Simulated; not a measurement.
# Li2CuO2 (Immm): one cell under locks on the spin (series 2), part 2 of 2

Task: run Li2CuO2 (Immm) at one cell with the spin set up in several ways. Cell and atoms stay fixed.

DFT PBEsol+U (U = 7 eV, J = 0.5 eV on Cu d), plane waves, PAW. The steps go on from the part before.

## (4) Total moment locked at zero, no site moments, 0.00 μB per cell

Input file input.yaml:

```yaml
crystal:
  lattice:
    - [-1.43011015, 1.82724019, 4.6887005]
    - [1.43011015, -1.82724019, 4.6887005]
    - [1.43011015, 1.82724019, -4.6887005]
  atoms:
    - { symbol: Li, position: [0.7869, 0.2869, 0.5] }
    - { symbol: Li, position: [0.2131, 0.7131, 0.5] }
    - { symbol: Cu, position: [0.5, 0.0, 0.5] }
    - { symbol: O, position: [0.3577, 0.3577, 0.0] }
    - { symbol: O, position: [0.6423, 0.6423, 0.0] }
basis:
  ecutwfc: 420
  ecutrho_ratio: 4
kpoints:
  mp_grid: { grid: [8, 8, 8] }
hamiltonian:
  xc: pbesol
  hubbard: { sites: [{ site: 2, l: d, u: 7.0, j: 0.5 }] }
scf:
  occupations: { method: gaussian, width: 0.05 }
  lower_state_search: "off"
  max_iter: 150
output:
  forces: true
  stress: true
  eigenvalues: true
  populations: true
  hubbard: { sites: [{ site: 2, l: d }] }
magnetization:
  spin_polarized: true
  initial_magnetization: 0.0
  spin_locking: { lock_magnetization: hard }
```

The lock stays on to the end, so the result is a constrained state.

Launch:

```bash
> dft run input.yaml --threads 4 --pin off --max-ram 6144MiB --backend cpu --events-out ev --progress --plain --runs-dir out
```

Log, shortened:

```text
Warning: output.stress: scf.convergence.dr2_threshold = 1e-7 eV (the SCF's general default) is looser than the 5e-10 eV advised for a printed stress (1e-10 eV for each atom of the cell: 5). What an SCF threshold leaves in a stress goes as its square root, and in the free energy as the [...]
Warning: RAYON_NUM_THREADS=4 ignored (pool sized by the plan → 4); use --threads N
[...]
Li: projections on atomic orbitals take those of the free atom 1s2 2s1, of charge +0.00 (hamiltonian.pseudopotentials.projection_atoms); the dataset's partial waves leave at most 8.9e-11 of an orbital's norm unspanned inside its sphere
Cu: projections on atomic orbitals take those of the free atom [Ne] 3s2 3p6 3d10 4s1, of charge +0.00 (hamiltonian.pseudopotentials.projection_atoms); the dataset's partial waves leave at most 2.0e-6 of an orbital's norm unspanned inside its sphere
[...]
--- Stress (GPa, compression-positive) ---
        3.363549       0.000000       0.000000
        0.000000      -0.342079      -0.000000
        0.000000      -0.000000      -0.781988
  P = ⅓ Tr σ = 0.7465 GPa (7.465 kbar)
--- Band table (eV; the first three rows and the last of 190) ---
[... band rows left out ...]
[...]
Occupation matrices written to <dir>
--- Löwdin populations: 5 sites ---
  site symbol       q [e]    m [muB]
     0     Li      2.2848     0.0000
     1     Li      2.2848     0.0000
     2     Cu     18.1100     0.0000
     3      O      7.0361     0.0000
     4      O      7.0361     0.0000
  spilling = 0.006703 (of n_electrons = 37.000000)
--- Occupation matrices: 1 shell (run DFT+U table (all-electron-ortho-atomic); ε = 2.21e-4) ---
  Cu2 d_3D: site group D2h (mmm)
  Cu2 d_3D up     Tr n = 4.7783  λ = 0.811 0.972 0.998 0.999 0.999  [xz 1.00 B2g(1.00) | x2-y2 0.87 Ag(1.00) | z2 0.87 Ag(1.00) | 2× yz 0.50 B1g(0.50)]
  Cu2 d_3D dn     Tr n = 4.7783  λ = 0.811 0.972 0.998 0.999 0.999  [xz 1.00 B2g(1.00) | x2-y2 0.87 Ag(1.00) | z2 0.87 Ag(1.00) | 2× yz 0.50 B1g(0.50)]
  Tr n, λ and their labels are of the run-group-symmetrised matrices; stabiliser: 16 of 16 elements of G0×{1,Θ} (closed), max defect 2.3e-15 at τ = 4.7e-5
```

It took 3.9 s on 4 threads of Arm Neoverse V2, shared host; peak memory 0.51 GiB.

Result: no gap, pressure 0.7 GPa, no moment over 0.05 μB in any sphere, largest force component 0.25 eV/Å, 8 symmetry operations imposed.

The shells' filling, with natural orbitals sorted by occupation:

```csv
shell,channel,electrons,over 0.8,0.2 to 0.8,under 0.2
Cu 3d (atom 3),up,4.78,5,0,0
Cu 3d (atom 3),down,4.78,5,0,0
```

## (5) Ferromagnetic start, free, default search

input.yaml, as its differences from that of step 4:

```diff
@@ -8,3 +8,3 @@
     - { symbol: Li, position: [0.2131, 0.7131, 0.5] }
-    - { symbol: Cu, position: [0.5, 0.0, 0.5] }
+    - { symbol: Cu, position: [0.5, 0.0, 0.5], spin: 1.0 }
     - { symbol: O, position: [0.3577, 0.3577, 0.0] }
@@ -21,4 +21,2 @@
   occupations: { method: gaussian, width: 0.05 }
-  lower_state_search: "off"
-  max_iter: 150
 output:
@@ -31,3 +29 @@
   spin_polarized: true
-  initial_magnetization: 0.0
-  spin_locking: { lock_magnetization: hard }
```

Launch:

```bash
> dft run input.yaml --threads 4 --pin off --max-ram 6144MiB --backend cpu --events-out ev --progress --plain --runs-dir out
```

Log, shortened:

```text
Warning: RAYON_NUM_THREADS=4 ignored (pool sized by the plan → 4); use --threads N
[...]
Li: projections on atomic orbitals take those of the free atom 1s2 2s1, of charge +0.00 (hamiltonian.pseudopotentials.projection_atoms); the dataset's partial waves leave at most 8.9e-11 of an orbital's norm unspanned inside its sphere
Cu: projections on atomic orbitals take those of the free atom [Ne] 3s2 3p6 3d10 4s1, of charge +0.00 (hamiltonian.pseudopotentials.projection_atoms); the dataset's partial waves leave at most 2.0e-6 of an orbital's norm unspanned inside its sphere
O: projections on atomic orbitals take those of the free atom [He] 2s2 2p4, of charge +0.00 (hamiltonian.pseudopotentials.projection_atoms); the dataset's partial waves leave at most 1.9e-8 of an orbital's norm unspanned inside its sphere
[...]
[... 1 set-up line as earlier in the session ...]
[...]
        0.000000      -0.000000      -1.111688
  P = ⅓ Tr σ = -0.3854 GPa (-3.854 kbar)
--- Band table (eV; the first three rows and the last of 190) ---
[... band rows left out ...]
[...]
Occupation matrices written to <dir>
--- Löwdin populations: 5 sites ---
  site symbol       q [e]    m [muB]
     0     Li      2.2900    -0.0005
     1     Li      2.2900    -0.0005
     2     Cu     17.9615     0.5317
     3      O      7.0947     0.2312
     4      O      7.0947     0.2312
  spilling = 0.007274 (of n_electrons = 37.000000)
--- Occupation matrices: 1 shell (run DFT+U table (all-electron-ortho-atomic); ε = 3.60e-4) ---
  Cu2 d_3D: site group D2h (mmm)
  Cu2 d_3D up     Tr n = 4.9686  λ = 0.978 0.994 0.998 0.999 0.999  [x2-y2 0.86 Ag(1.00) | xz 1.00 B2g(1.00) | z2 0.86 Ag(1.00) | 2× yz 0.50 B1g(0.50)]
  Cu2 d_3D dn     Tr n = 4.4146  λ = 0.443 0.975 0.998 0.999 0.999  [xz 1.00 B2g(1.00) | x2-y2 0.85 Ag(1.00) | z2 0.85 Ag(1.00) | 2× yz 0.50 B1g(0.50)]
  Tr n, λ and their labels are of the run-group-symmetrised matrices; stabiliser: 8 of 16 elements of G0×{1,Θ} (closed), max defect 2.3e-15 at τ = 7.6e-5
```

Run time: 9.1 s. Hardware: 4 threads of Arm Neoverse V2, shared host; peak memory 0.53 GiB.

Result: a gap on the mesh of 0.94 eV, pressure -0.4 GPa, moments in spheres Cu 0.60; O 0.18 μB, largest force component 0.21 eV/Å, 8 symmetry operations imposed.

The shells' filling, with natural orbitals sorted by occupation:

```csv
shell,channel,electrons,over 0.8,0.2 to 0.8,under 0.2
Cu 3d (atom 3),up,4.97,5,0,0
Cu 3d (atom 3),down,4.41,4,1,0
```

## (6) Site moments held (series factor 0.8; the input gives the size)

Input file input.yaml:

```yaml
crystal:
  lattice:
    - [-1.43011015, 1.82724019, 4.6887005]
    - [1.43011015, -1.82724019, 4.6887005]
    - [1.43011015, 1.82724019, -4.6887005]
  atoms:
    - { symbol: Li, position: [0.7869, 0.2869, 0.5] }
    - { symbol: Li, position: [0.2131, 0.7131, 0.5] }
    - { symbol: Cu, position: [0.5, 0.0, 0.5], spin: 0.48 }
    - { symbol: O, position: [0.3577, 0.3577, 0.0] }
    - { symbol: O, position: [0.6423, 0.6423, 0.0] }
basis:
  ecutwfc: 420
  ecutrho_ratio: 4
kpoints:
  mp_grid: { grid: [8, 8, 8] }
hamiltonian:
  xc: pbesol
  hubbard:
    sites:
      - { site: 2, l: d, u: 7.0, j: 0.5, starting_ns: [{ spin: up, occupation_matrix: s2up }, { spin: down, occupation_matrix: s2down }] }
    occupation_matrices:
      s2up:
        matrix:
          - [0.97, 0.0, 0.0, 0.0, 0.0]
          - [0.0, 0.97, 0.0, 0.0, 0.0]
          - [0.0, 0.0, 0.97, 0.0, 0.0]
          - [0.0, 0.0, 0.0, 0.97, 0.0]
          - [0.0, 0.0, 0.0, 0.0, 0.97]
      s2down:
        matrix:
          - [0.97, 0.0, 0.0, 0.0, 0.0]
          - [0.0, 0.02, 0.0, 0.0, 0.0]
          - [0.0, 0.0, 0.97, 0.0, 0.0]
          - [0.0, 0.0, 0.0, 0.97, 0.0]
          - [0.0, 0.0, 0.0, 0.0, 0.97]
    ns_hold: { iters: 8 }
scf:
  occupations: { method: gaussian, width: 0.05 }
  lower_state_search: "off"
  max_iter: 150
output:
  forces: true
  stress: true
  eigenvalues: true
  populations: true
  hubbard: { sites: [{ site: 2, l: d }] }
magnetization:
  spin_polarized: true
  spin_locking: { lock_spins: true }
```

The typed matrices put 0.97 on the chosen orbitals and 0.02 on the others, and are held for 8 cycles. The lock stays on to the end, so the result is a constrained state.

Launch:

```bash
> dft run input.yaml --threads 4 --pin off --max-ram 6144MiB --backend cpu --events-out ev --progress --plain --runs-dir out
```

Log, shortened:

```text
Warning: output.stress: scf.convergence.dr2_threshold = 1e-7 eV (the SCF's general default) is looser than the 5e-10 eV advised for a printed stress (1e-10 eV for each atom of the cell: 5). What an SCF threshold leaves in a stress goes as its square root, and in the free energy as the [...]
Warning: output.stress: the lock of the moments that magnetization.spin_locking holds to the close lets an SCF meet its threshold on dr2 anywhere within the lock's freeze window, and the stress can move with the moments there: no threshold on dr2 bounds that. The window is the square root [...]
Warning: RAYON_NUM_THREADS=4 ignored (pool sized by the plan → 4); use --threads N
[...]
Li: projections on atomic orbitals take those of the free atom 1s2 2s1, of charge +0.00 (hamiltonian.pseudopotentials.projection_atoms); the dataset's partial waves leave at most 8.9e-11 of an orbital's norm unspanned inside its sphere
Cu: projections on atomic orbitals take those of the free atom [Ne] 3s2 3p6 3d10 4s1, of charge +0.00 (hamiltonian.pseudopotentials.projection_atoms); the dataset's partial waves leave at most 2.0e-6 of an orbital's norm unspanned inside its sphere
[...]
        0.000000      -0.322308      -0.000000
        0.000000      -0.000000      -0.883074
  P = ⅓ Tr σ = 0.0005 GPa (0.005 kbar)
--- Band table (eV; the first three rows and the last of 190) ---
[... band rows left out ...]
[...]
Occupation matrices written to <dir>
--- Löwdin populations: 5 sites ---
  site symbol       q [e]    m [muB]
     0     Li      2.2877     0.0002
     1     Li      2.2877     0.0002
     2     Cu     18.0166     0.4558
     3      O      7.0738     0.2713
     4      O      7.0738     0.2713
  spilling = 0.007040 (of n_electrons = 37.000000)
--- Occupation matrices: 1 shell (run DFT+U table (all-electron-ortho-atomic); ε = 6.31e-4) ---
  Cu2 d_3D: site group D2h (mmm)
  Cu2 d_3D up     Tr n = 4.9624  λ = 0.972 0.995 0.998 0.999 0.999  [x2-y2 0.86 Ag(1.00) | xz 1.00 B2g(1.00) | z2 0.86 Ag(1.00) | 2× yz 0.50 B1g(0.50)]
  Cu2 d_3D dn     Tr n = 4.4835  λ = 0.509 0.978 0.998 0.999 0.999  [xz 1.00 B2g(1.00) | x2-y2 0.86 Ag(1.00) | z2 0.86 Ag(1.00) | 2× yz 0.50 B1g(0.50)]
  specified occupation → Cu2 d_3D up: matrix, ‖Δ‖_F = 0.0556, Tr Δ = -0.1124, displaced = 0.0562, d_λ = 0.0556; orbital distance = 0.0000
  specified occupation → Cu2 d_3D dn: matrix, ‖Δ‖_F = 0.4920, Tr Δ = -0.5835, displaced = 0.2918, d_λ = 0.4920; orbital distance = 0.0000
  Tr n, λ and their labels are of the run-group-symmetrised matrices; stabiliser: 8 of 16 elements of G0×{1,Θ} (closed), max defect 2.3e-15 at τ = 1.3e-4
```

Wall time 12 s (4 threads of Arm Neoverse V2, shared host); peak memory 0.54 GiB.

Result: a gap on the mesh of 0.29 eV, pressure 0.0 GPa, moments in spheres Cu 0.48; O 0.22 μB, largest force component 0.29 eV/Å, 8 symmetry operations imposed.

How the shells are filled (orbitals counted by the eigenvalues of the occupation matrices):

```
         shell  channel  electrons  over 0.8  0.2 to 0.8  under 0.2
Cu 3d (atom 3)       up       4.96         5           0          0
Cu 3d (atom 3)     down       4.48         4           1          0
```

## (7) The states in order of energy

What follows sums up all 2 parts.

Energies count from the lowest free state and have the smearing extrapolated to zero; for held moments they are taken at the target, with the constraint's term.

| start | energy (meV/atom) | gap (eV) | pressure (GPa) | largest moment (μB) | SCF cycles | time |
| --- | --- | --- | --- | --- | --- | --- |
| ferromagnetic start, free, natural orbitals of the symmetric run filled by rank (earlier series) | 0.0 | 0.94 | -0.4 | 0.60 | 23 | 10 s |
| ferromagnetic start, free, default search | 0.0 | 0.94 | -0.4 | 0.60 | 26 | 9.1 s |
| site moments held (series factor 0.8; the input gives the size) [held] | 7.8 | 0.29 | 0.0 | 0.48 | 33 | 12 s |
| total moment locked, 0.90 μB per cell [held] | 10.7 | partly filled | -0.2 | 0.55 | 21 | 7.5 s |
| total moment locked, 0.50 μB per cell [held] | 59.7 | metal | 0.5 | 0.34 | 13 | 4.9 s |
| total moment locked at zero, no site moments, 0.00 μB per cell [held] | 87.9 | metal | 0.7 | 0.00 | 14 | 3.9 s |

The 2 free runs end within about 1 meV/atom of each other. The run with the program's default settings reaches the lowest one found. The cheapest of the held states, «site moments held (series factor 0.8; the input gives the size)», lies +8 meV/atom from the lowest free state; part of that can come from another filling of the orbitals. The lowest state found need not be the ground state, and the geometry wasn't relaxed for any of them.
